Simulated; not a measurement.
Input and command of a calculation (plane waves; scalar-relativistic PAW potentials unless the input names others):

```yaml
crystal:
  lattice:
    - [3.1806567336, 0.0, 0.0]
    - [-1.5903283668, 2.754529532, 0.0]
    - [0.0, 0.0, 13.1722696866]
  atoms:
    - { symbol: W, position: [0.3333333333, 0.6666666667, 0.25] }
    - { symbol: W, position: [0.6666666667, 0.3333333333, 0.75] }
    - { symbol: Se, position: [0.3333333333, 0.6666666667, 0.6182912225] }
    - { symbol: Se, position: [0.6666666667, 0.3333333333, 0.1182912225] }
    - { symbol: Se, position: [0.3333333333, 0.6666666667, 0.8817087775] }
    - { symbol: Se, position: [0.6666666667, 0.3333333333, 0.3817087775] }
basis:
  ecutwfc: 30
kpoints:
  mp_grid: { grid: [12, 12, 2] }
hamiltonian:
  xc: pbe
  dispersion: d3bj
scf:
  occupations: { method: gaussian, width: 0.05 }
  max_iter: 50
output:
  forces: true
  eigenvalues: true
  stress: true
```

```bash
dft run input.yaml --threads 2 --pin off --max-ram 5120MiB --backend cpu --events-out ev --progress --plain --runs-dir out
```

Question: What is wrong with this input?

Answer: The program refuses it, because of a cutoff far too low (basis.ecutwfc: 420 → 30). With the sound run's settings it is accepted.

Abridged log:
```
Error: inconsistent input (basis.ecutwfc, kpoints): the smallest per-k basis holds n_pw = 36 plane waves (k-point 13, counted from 0 among those solved) but the deck needs at least 47 band(s) per channel, and no run solves more bands than the smallest per-k basis has plane waves; raise basis.ecutwfc until the smallest per-k basis, which caps the automatic band count, holds at least 47 plane waves
```